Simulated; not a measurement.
Input and command of a plane-wave DFT calculation:

```yaml
crystal:
  lattice:
    - [3.1904134802, 0.0057112647, -0.0374254124]
    - [-1.5902606398, 2.8328540069, 0.0216708595]
    - [-0.1228421428, 0.0112116835, 10.6260568231]
  atoms:
    - { symbol: In, position: [0.2056381885, 0.1801111766, 1.0114895416] }
    - { symbol: Ga, position: [0.6745225715, 0.2393083167, 0.2654244585] }
    - { symbol: Ga, position: [0.484568572, 0.2848823428, 0.7262623825] }
    - { symbol: Ga, position: [0.02052286, -0.0225151034, 0.4915637279] }
    - { symbol: "N", position: [0.6748859075, 0.3931475788, 0.0316710048] }
    - { symbol: "N", position: [0.6154505966, 0.3709100336, 0.5863998264] }
    - { symbol: "N", position: [0.0039109273, -0.1015571994, 0.3626186632] }
    - { symbol: "N", position: [-0.0128329566, -0.0109538125, 0.7663713951] }
basis:
  ecutwfc: 420
kpoints:
  mp_grid: { grid: [12, 12, 4] }
hamiltonian:
  xc: pbesol
scf:
  occupations: { method: gaussian, width: 0.05 }
output:
  forces: true
  stress: true
  eigenvalues: true
```

```bash
dft run input.yaml --threads 2 --pin off --max-ram 5120MiB --backend cpu --events-out ev --progress --plain --runs-dir out
```

Processor: Arm Neoverse V2, 2 threads, on a host shared with other jobs.

Question: How long does it run, and how much memory does it take?

Answer: About 69 s on 2 threads of Arm Neoverse V2 (shared host), peak memory 1 GiB. It solves 44 bands at 292 k points (the mesh reduced by symmetry) with about 1907 plane waves, in 13 SCF iterations.
